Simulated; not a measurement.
# TaF3 (Pm-3m): a series of runs, part 2 of 2

The steps go on from the part before.

## Step 4: Relaxation of cell and atoms, PBE+D3(BJ)-ATM

Input file input.yaml:

```yaml
crystal:
  lattice:
    - [3.9012, 0.0, 0.0]
    - [0.0, 3.9012, 0.0]
    - [0.0, 0.0, 3.9012]
  atoms:
    - { symbol: Ta, position: [0.0, 0.0, 0.0] }
    - { symbol: F, position: [0.0, 0.0, 0.5] }
    - { symbol: F, position: [0.0, 0.5, 0.0] }
    - { symbol: F, position: [0.5, 0.0, 0.0] }
hamiltonian:
  xc: pbe
  pseudopotentials: { kind: paw }
  dispersion: d3bjatm
kpoints:
  mp_grid: { grid: [7, 7, 7] }
scf:
  occupations: { method: fermi_dirac, width: 0.05 }
output:
  forces: true
  stress: true
  eigenvalues: true
  write_density: true
  write_potential: true
  elf: true
  volumetric_format: npy
relax:
  f_tol: 0.01
  max_steps: 40
  cell: { stress_tol: 0.05 }
```

Potentials or basis: built-in PAW.

On the command line:

```bash
$ dft run input.yaml --threads 2 --pin off --max-ram 5632MiB --backend cpu --events-out ev --progress --plain --runs-dir out
```

The log of the run:

```text
Warning: RAYON_NUM_THREADS=2 ignored (pool sized by the plan → 2); use --threads N
Engine: dft, aarch64-unknown-linux-gnu
Pseudopotentials: kind: paw
Pseudopotential: Ta, paw, valence charge 13, recommended cutoff 420 eV (normal), Ta.paw
Pseudopotential: F, paw, valence charge 7, recommended cutoff 420 eV (normal), F.paw
Functional definition: PBE
  parameter kappa = 0.804
  parameter beta = 0.06672455060314922
  exchange = pbe_x(kappa = kappa, mu = beta*pi^2/3)
  correlation = pbe_c(beta = beta)
Crystal: 4 atoms, lattice volume = 59.374 Å³
Basis set: ecut = 420 eV, 1189 PW (Γ), exchange–correlation on 54×54×54 points (8 copies of the dense FFT grid, shifted against one another)
Bands: 21, of which v1, the nominal top of the filled ones, is band 17 counted from 1 (16 counted from 0)
Symmetry: 48 space group operations
Space group: Pm-3m (ITA 221), of the structure as read, at distance tolerance 3.9e-5 Å
k-points: 20 of 343
Non-local potential: Ta, projectors of the file, l = 0: 3, l = 1: 2, l = 2: 2, l = 3: 1
Non-local potential: F, projectors of the file, l = 0: 2, l = 1: 2, l = 2: 1
PAW form: soft (Blöchl's): semilocal exchange-correlation on the pseudo side does not see the compensation charge
PAW one-centre angular grid: Ta, 590 points (default); XC on 64 Gauss nodes
PAW one-centre angular grid: F, 110 points (default); XC on 64 Gauss nodes
Initial density: superposition of atomic densities (neutral atoms: chi_scale 0, normalization atom), corrected by the library's trained network
Initial wavefunctions: pseudopotential atomic-orbital guess
Functional: x = pbe(κ = 0.804, μ = 0.2195149727645171), c = pbe(β = 0.06672455060314922)
SCF iter   1: F=—  HF=-12358.260666 eV  |F-HF|=—  |Δ(HF+E_count)|=         —  Δρ=2.77e-3  dr2=4.88e-3  ethr=1.77e-3  ⟨swp⟩=6.0  Hψ=2026  notcnv=0
preconditioner: auto → LDOS  [metal: Δε(μ)=0.029 eV  Ē_g=11.186 eV  σ=0.050 eV  W_gap=0.14  n_scr=18 (ndim 8)  ℏωp=21.6 eV  f_vac=0.260  D(μ)=4.33/eV (n_scr^D=56)  β→1.0]
SCF iter   2: F=—  HF=-12358.261016 eV  |F-HF|=—  |Δ(HF+E_count)|=   3.50e-4  Δρ=1.26e-3  dr2=1.28e-3  ethr=1.43e-5  ⟨swp⟩=2.0  Hψ=670  notcnv=0  defer=1
SCF iter   3: F=—  HF=-12358.260829 eV  |F-HF|=—  |Δ(HF+E_count)|=   1.87e-4  Δρ=9.59e-4  dr2=4.16e-4  ethr=3.75e-6  ⟨swp⟩=2.6  Hψ=744  notcnv=0  defer=1
SCF iter   4: F=—  HF=-12358.260738 eV  |F-HF|=—  |Δ(HF+E_count)|=   9.13e-5  Δρ=1.95e-4  dr2=1.56e-5  ethr=1.22e-6  ⟨swp⟩=2.1  Hψ=630  notcnv=0  defer=1
SCF iter   5: F=—  HF=-12358.259016 eV  |F-HF|=—  |Δ(HF+E_count)|=   1.72e-3  Δρ=5.64e-5  dr2=7.12e-7  ethr=4.59e-8  ⟨swp⟩=2.0  Hψ=779  notcnv=0  defer=1
SCF iter   6: F=-12358.259017 eV  HF=-12358.259017 eV  |F-HF|=7.30e-9  |Δ(HF+E_count)|=   4.25e-7  Δρ=7.68e-6  dr2=2.33e-8  ethr=2.94e-10  ⟨swp⟩=10.4  Hψ=3185  notcnv=0
SCF 1 converged in 6 iterations: F = -12358.259017 eV  dr2 = 2.33e-8
relax step   1: F+E_penalty+E_count = -12358.25901661 eV  Δ(F+E_penalty+E_count) = +0.000e0 eV  max|allowed force component| = 4.099e-29 eV/Å  Δτ_max = 0.0000 Å  P = +24.377 GPa  Ω = 59.374 Å³  (6 SCF iters, dr2 threshold 1.00e-7 eV, accepted)
Crystal: 4 atoms, lattice volume = 67.365 Å³
Basis set: ecut = 420 eV, 1357 PW (Γ), exchange–correlation on 54×54×54 points (8 copies of the dense FFT grid, shifted against one another)
Initial density: handed on by an earlier stage of this run
Initial wavefunctions: those handed on with the density
iter 1 solved again at ethr=9.31e-4 eV; its pass at ethr=3.10e-3 eV (dr2=3.16e-1 eV) is discarded
[... 66 lines left out ...]
iter 1 solved again at ethr=3.55e-8 eV; its pass at ethr=3.10e-3 eV (dr2=1.21e-5 eV) is discarded
SCF iter   1: F=—  HF=-12358.930926 eV  |F-HF|=—  |Δ(HF+E_count)|=         —  Δρ=2.12e-4  dr2=4.66e-6  ethr=3.55e-8  ⟨swp⟩=3.2  Hψ=3122  notcnv=0
preconditioner: auto → LDOS  [metal: Δε(μ)=0.020 eV  Ē_g=9.865 eV  σ=0.050 eV  W_gap=0.10  n_scr=18 (ndim 8)  ℏωp=19.9 eV  f_vac=0.307  D(μ)=4.98/eV (n_scr^D=56)  β→1.0]
SCF iter   2: F=—  HF=-12358.929873 eV  |F-HF|=—  |Δ(HF+E_count)|=   1.05e-3  Δρ=1.09e-4  dr2=3.52e-6  ethr=1.37e-8  ⟨swp⟩=2.4  Hψ=851  notcnv=0
SCF iter   3: F=—  HF=-12358.929871 eV  |F-HF|=—  |Δ(HF+E_count)|=   2.55e-6  Δρ=1.80e-5  dr2=1.02e-7  ethr=1.04e-8  ⟨swp⟩=2.0  Hψ=633  notcnv=0
SCF iter   4: F=—  HF=-12358.929872 eV  |F-HF|=—  |Δ(HF+E_count)|=   1.74e-6  Δρ=7.35e-6  dr2=3.48e-8  ethr=3.00e-10  ⟨swp⟩=2.1  Hψ=654  notcnv=0
SCF iter   5: F=—  HF=-12358.929872 eV  |F-HF|=—  |Δ(HF+E_count)|=   2.37e-9  Δρ=3.27e-6  dr2=9.77e-9  ethr=1.02e-10  ⟨swp⟩=2.4  Hψ=552  notcnv=0
SCF iter   6: F=—  HF=-12358.929872 eV  |F-HF|=—  |Δ(HF+E_count)|=   1.20e-9  Δρ=4.23e-7  dr2=9.92e-11  ethr=2.87e-11  ⟨swp⟩=2.3  Hψ=693  notcnv=0
SCF iter   7: F=-12358.929872 eV  HF=-12358.929872 eV  |F-HF|=9.09e-12  |Δ(HF+E_count)|=  7.28e-12  Δρ=8.88e-8  dr2=4.37e-12  ethr=1.00e-12  ⟨swp⟩=5.8  Hψ=1988  notcnv=0
SCF 8 converged in 7 iterations: F = -12358.929872 eV  dr2 = 4.37e-12
relax step   8: F+E_penalty+E_count = -12358.92987225 eV  Δ(F+E_penalty+E_count) = -4.251e-3 eV  max|allowed force component| = 4.480e-29 eV/Å  Δτ_max = 0.0000 Å  P = +0.049 GPa  Ω = 69.550 Å³  stress off target by 4.93e-2 GPa  SCF on the basis re-selected at this cell (its energy is not comparable with the rows above)  (7 SCF iters)
basis re-selected at this cell: Δ(F+E_penalty+E_count) = -4.251e-3 eV, ΔP = +0.040 GPa vs the last step (what re-selecting the basis moved, of the pressure what is left beyond the Pulay correction that the steps carried, after the strain that the cell walked since its last selection, with what the two solves' SCF thresholds leave and, on support functions, any second-order correction that the steps lacked; it is no measure of the basis error at this ecutwfc). This SCF's stress stands 4.93e-2 GPa from its target on what of the cell is left free (relax.cell.stress_tol is 5.00e-2 GPa) and its largest allowed force component is 4.48e-29 eV/Å (relax.f_tol is 1.00e-2 eV/Å): within both
SCF converged after 7 iterations
Free energy (F): -12358.929872 eV
Harris-Foulkes:  -12358.929872 eV  (|F-HF|=9.09e-12)
Internal energy: -12358.892329 eV  (E = F + TS)
E sigma→0 (E₀):  -12358.911101 eV
Entropy (-TS):   -0.037543 eV (-9.386 meV/atom)
Fermi energy:    7.868850 eV
--- Per-component energies (eV) ---
  E_band       = -422.203348
  E_kinetic    = 986.920341
  E_local      = -3504.882813  (includes V_loc(G=0)·N_el)
  E_nonlocal   = 234.777730
  E_hartree    = 1339.849964
  E_xc         = -455.263614
  E_vxc        = -507.317527  (∫ρ·V_xc dr)
  E_paw        = -8998.675666  (= ΣΔE_a)
  E_vpaw       = -311.407470  (= ΣTr[D̂ρ^β])
  E_aug_tail   = 0.006538  (compensation charges beyond the density's cutoff)
  E_ewald      = -1961.230059
  E_disp       = -0.394750  (pairwise vdW)
  E_smearing   = -0.037543  (= −TS)
  E_closure    = 0.000000  (closes the sum)
  Σ components = -12358.929872   (vs F -12358.929872, Δ=0.00e0)
--- Forces (eV/Å), atoms counted from 1 ---
  atom   1  Ta     0.00000000     0.00000000     0.00000000
  atom   2  F     -0.00000000    -0.00000000     0.00000000
  atom   3  F     -0.00000000     0.00000000    -0.00000000
  atom   4  F     -0.00000000     0.00000000    -0.00000000
  max |Σ_I F_I| component: 5.64e-29 eV/Å
--- Stress (GPa, compression-positive) ---
        0.049302      -0.000000       0.000000
       -0.000000       0.049302      -0.000000
        0.000000      -0.000000       0.049302
  P = ⅓ Tr σ = 0.0493 GPa (0.493 kbar)
--- Band table (eV; the first three rows and the last of 20) ---
  k-point 0: bands = ["-62.3657", "-29.0038", "-29.0038", "-29.0038", "-19.8641", "-19.5939", "-19.5939", "-1.4166", "-1.4166", "-1.4166", "-0.3242", "-0.3242", "-0.3242", "-0.2681", "-0.2681", "-0.2681", "6.9472", "6.9472", "6.9472", "7.7261", "9.7170"]
  k-point 1: bands = ["-62.3656", "-29.0364", "-29.0033", "-29.0033", "-19.8241", "-19.5931", "-19.5102", "-1.7587", "-1.4007", "-1.4007", "-0.4996", "-0.4051", "-0.4051", "-0.2926", "-0.2926", "-0.2864", "6.9584", "7.1692", "7.1692", "8.0039", "9.7330"]
  k-point 2: bands = ["-62.3653", "-29.1080", "-29.0022", "-29.0022", "-19.7846", "-19.5915", "-19.2655", "-2.5942", "-1.3523", "-1.3523", "-0.7051", "-0.6391", "-0.6391", "-0.3276", "-0.2939", "-0.2939", "6.9839", "7.6690", "7.6690", "8.6604", "9.7679"]
  k-point 19: bands = ["-62.3641", "-29.1585", "-29.1584", "-29.1584", "-19.0469", "-19.0323", "-19.0323", "-3.4059", "-3.1367", "-3.1367", "-1.8688", "-1.8526", "-1.8526", "0.2036", "0.2036", "0.2184", "9.0526", "9.0726", "9.0726", "12.3661", "13.4496"]
--- Relaxed structure (6 steps of the walk, 6 accepted, 2 SCFs on fresh bases) ---
  F+E_penalty+E_count = -12358.92987225 eV   max|allowed force component| = 4.480e-29 eV/Å   (the final SCF, on the basis selected at the relaxed cell)
  cell:  # Å, volume = 69.5500 Å³
    - [4.112435087232074, 4.686429531342274e-33, -1.0271626370065257e-33]
    - [4.8148248609680896e-33, 4.112435087232074, 2.311115933264683e-33]
    - [-1.5407439555097885e-33, 2.311115933264683e-33, 4.112435087232074]
  atoms:
    - { symbol: Ta, position: [1.9747051618846198e-34, -2.2215433071214594e-34, -9.050731991979601e-35] }
    - { symbol: F, position: [-3.291175269809623e-34, -2.5506608341024793e-34, 0.49999999999999994] }
    - { symbol: F, position: [-6.582350539616745e-35, 0.49999999999999994, -1.2341907261786114e-34] }
    - { symbol: F, position: [0.49999999999999994, 2.0569845436313307e-34, -1.2341907261784144e-34] }
```

rho_z.tsv:

```text
# z_ang	rho[e/angstrom^3]
# format = dft-planar-average/11
# lattice	4.112435087	0.000000000	-0.000000000
# lattice	0.000000000	4.112435087	0.000000000
# lattice	-0.000000000	0.000000000	4.112435087
# sites	4
# site	73	0.000000000	-0.000000000	-0.000000000
# site	9	-0.000000000	0.000000000	2.056217544
# site	9	0.000000000	2.056217544	0.000000000
# site	9	2.056217544	0.000000000	-0.000000000
0.000000	1.559007e0
0.137081	1.462159e0
0.274162	1.201781e0
0.411244	8.685952e-1
0.548325	5.668038e-1
0.685406	3.446886e-1
[... 22 lines left out ...]
3.838273	1.201781e0
3.975354	1.462159e0
```

v_z.tsv:

```text
# z_ang	v_es[eV]	v_tot[eV]
# format = dft-planar-average/11
# xc	pbe
# density_cutoff_ev	1680
# datasets	Ta=:simpson_from_first_knot:soft	F=:simpson_from_first_knot:soft
# lattice	4.112435087	0.000000000	-0.000000000
# lattice	0.000000000	4.112435087	0.000000000
# lattice	-0.000000000	0.000000000	4.112435087
# sites	4
# site	73	0.000000000	-0.000000000	-0.000000000
# site	9	-0.000000000	0.000000000	2.056217544
# site	9	0.000000000	2.056217544	0.000000000
# site	9	2.056217544	0.000000000	-0.000000000
0.000000	-9.009597e0	-2.279476e1
0.137081	-8.302755e0	-2.190475e1
0.274162	-6.231513e0	-1.922819e1
0.411244	-3.191658e0	-1.522414e1
0.548325	2.518566e-1	-1.047385e1
0.685406	3.298298e0	-5.998965e0
[... 22 lines left out ...]
3.838273	-6.231513e0	-1.922819e1
3.975354	-8.302755e0	-2.190475e1
```

It took 9.4 s on 2 threads of Arm Neoverse V1, shared host; peak memory 0.34 GiB.

What came out:

| Property | Result |
| --- | --- |
| Free energy | -12358.9299 eV |
| Relaxed volume | 17.39 Å³/atom |
| Relaxed cell | a = 4.112 Å, b = 4.112 Å, c = 4.112 Å, α = 90.00°, β = 90.00°, γ = 90.00° |
| Space group after relaxing (to 0.05 Å) | Pm-3m (No. 221) |
| Energy gained by relaxing | 167.7 meV/atom |
| Ionic steps | 8 |
| Pressure after relaxing | 0.0 GPa |
| Band gap on the k mesh | none (metal or under the smearing width) |

The path:
```tsv
step	energy change (eV)	largest force (eV/Å)	volume (Å³)
1	0.0000	0.0000	59.37
2	-0.5817	0.0000	67.36
3	-0.5852	0.0000	68.21
4	-0.5849	0.0000	68.35
5	-0.6635	0.0000	68.35
6	-0.6672	0.0000	69.35
7	-0.6666	0.0000	69.55
8	-0.6709	0.0000	69.55
```

Final structure:
```
Ta F
1.0
     4.11244    0.00000    0.00000
     0.00000    4.11244    0.00000
     0.00000    0.00000    4.11244
Ta F
1 3
Direct
  0.00000 0.00000 0.00000
  0.00000 0.00000 0.50000
  0.00000 0.50000 0.00000
  0.50000 0.00000 0.00000
```

Levels at points of the mesh, in eV from the Fermi level:
| k point | band 14 | band 15 | band 16 | band 17 | band 18 | band 19 | band 20 | band 21 |
| --- | --- | --- | --- | --- | --- | --- | --- | --- |
| (0.00, 0.00, 0.00) | -8.14 | -8.14 | -8.14 | -0.92 | -0.92 | -0.92 | -0.14 | 1.85 |

Caveat: the volume moved by over 15 %; the plane-wave basis is chosen anew once the cell has moved, so the energies of steps on either side of that aren't comparable; the pressure holds a Pulay correction of +0.5 GPa for the finite cutoff; pairwise dispersion overbinds metals, which lowers pressure and volume.

## Step 5: Relaxation of cell and atoms, PBE+D4

input.yaml: that of step 4 with these lines changed.

```diff
@@ -13,3 +13,3 @@
   pseudopotentials: { kind: paw }
-  dispersion: d3bjatm
+  dispersion: d4
 kpoints:
@@ -22,6 +22,2 @@
   eigenvalues: true
-  write_density: true
-  write_potential: true
-  elf: true
-  volumetric_format: npy
 relax:
```

On the command line:

```bash
$ dft run input.yaml --threads 2 --pin off --max-ram 5632MiB --backend cpu --events-out ev --progress --plain --runs-dir out
```

Wall time 11 s (2 threads of Arm Neoverse V1, shared host); peak memory 0.33 GiB.

It converged, with:

```
Free energy                            : -12358.8555 eV
Relaxed volume                         : 17.42 Å³/atom
Relaxed cell                           : a = 4.115 Å, b = 4.115 Å, c = 4.115 Å, α = 90.00°, β = 90.00°, γ = 90.00°
Space group after relaxing (to 0.05 Å) : Pm-3m (No. 221)
Energy gained by relaxing              : 170.8 meV/atom
Ionic steps                            : 10
Pressure after relaxing                : 0.0 GPa
Band gap on the k mesh                 : none (metal or under the smearing width)
```

Step by step:
```
step  energy change (eV)  largest force (eV/Å)  volume (Å³)
   1              0.0000                0.0000        59.37
   2             -0.5923                0.0000        67.44
   3             -0.5960                0.0000        68.29
   4             -0.5956                0.0000        68.44
   5             -0.6754                0.0000        68.44
   6             -0.6793                0.0000        69.45
   7             -0.6787                0.0000        69.66
   8             -0.6833                0.0000        69.66
   9             -0.6832                0.0000        69.69
  10             -0.6833                0.0000        69.69
```

Final structure:
```
CELL_PARAMETERS angstrom
4.11521 0.00000 0.00000
0.00000 4.11521 0.00000
0.00000 0.00000 4.11521
ATOMIC_POSITIONS crystal
Ta 0.00000 0.00000 0.00000
F 0.00000 0.00000 0.50000
F 0.00000 0.50000 0.00000
F 0.50000 0.00000 0.00000
```

Levels at points of the mesh, in eV from the Fermi level:
| k point | band 13 | band 14 | band 15 | band 16 | band 17 | band 18 | band 19 | band 20 | band 21 |
| --- | --- | --- | --- | --- | --- | --- | --- | --- | --- |
| (0.00, 0.00, 0.00) | -8.18 | -8.12 | -8.12 | -8.12 | -0.92 | -0.92 | -0.92 | -0.14 | 1.84 |

Caveat: the volume moved by over 15 %; the plane-wave basis is chosen anew once the cell has moved, so the energies of steps on either side of that aren't comparable; the pressure holds a Pulay correction of +0.5 GPa for the finite cutoff; pairwise dispersion overbinds metals, which lowers pressure and volume.

## Step 6: Summary

| level | gap on the mesh (eV) | pressure (GPa) | relaxed volume (Å³/atom) |
| --- | --- | --- | --- |
| PBE | none | 0.0 | 17.55 |
| PBE+D3(BJ) | none | 0.0 | 17.37 |
| PBE+D3(BJ)-ATM | none | 0.0 | 17.39 |
| PBE+D4 | none | 0.0 | 17.42 |

Alike in all rows: task relaxation of cell and atoms; potentials or basis built-in PAW; no spin polarisation; cell relaxed; k mesh 7 × 7 × 7; cutoff (eV) 420; smearing fermi-dirac 0.05 eV.

Caveats: the volume moved by over 15 %; the plane-wave basis is chosen anew once the cell has moved, so the energies of steps on either side of that aren't comparable; pairwise dispersion overbinds metals, which lowers pressure and volume (some runs).

Absolute energies hang on the potentials; compare differences alone.
